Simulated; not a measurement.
## Comparing structures of BiSe2

Theory: DFT PBE, scalar-relativistic, plane waves, PAW. Settings: cutoff 420 eV, Γ-centred meshes no coarser than 0.19 Å⁻¹ for metals and 0.3 Å⁻¹ for insulators (2π included), Gaussian smearing.

Temperature and zero-point effects are left out. The comparison covers the computed candidates alone. For metals, differences of a few meV/atom aren't resolved. Spin–orbit coupling is left out.  Against the elements the lowest lies at -0.29 eV/atom.

5 of the 5 relaxed structures, chosen for unlike contacts. Contacts of a pair count up to 1.25 times its shortest distance.

```csv
cell,type or group,contacts,shortest Bi–Se (Å),V (Å³/atom),gap on mesh (eV),ΔE (meV/atom)
A,anatase,Bi: 6 Se; Se: 3 Bi + 2 Se,2.86,37.64,0.00,337
B,I4/mmm,Bi: 8 Se; Se: 4 Bi,3.06,29.14,0.00,246
C,MoSi2 (C11b),Bi: 4 Bi + 10 Se; Se: 5 Bi + 9 Se,3.10,25.54,0.00,349
D,CaC2,Bi: 10 Se; Se: 5 Bi + 1 Se,3.17,27.89,0.00,414
E,C2/m,Bi: 5 Se; Se: 2.5 Bi + 0.5 Se,2.73,29.91,0.75,0
```

With H = E + PV at fixed volumes, which structure takes over first under pressure?

Enthalpies over E in meV/atom, with 1 GPa Å³ = 6.24 meV:

```
P (GPa)    B     A     C    D
      0  246   337   349  414
      6  217   626   186  338
     20  150  1301  -196  161
```

C (MoSi2 (C11b)) crosses zero first, at 349 / (6.24 × 4.37) = 13 GPa. This holds only while the pressure stays small beside the bulk moduli; compression, and phases that weren't computed, would shift it.

Timing: 9 of the runs behind this (inputs of 2 to 12 atoms) needed 9.8 s to 17 min of wall time each (median 4.9 min), on 1 to 4 threads of various Arm Neoverse and Intel Xeon processors (where recorded). Launch command of the longest: `dft run input.yaml --threads 1 --pin off --max-ram 2560MiB --backend cpu --events-out ev --progress --plain --runs-dir out`. Some hosts were shared with other jobs. The program was a development build.
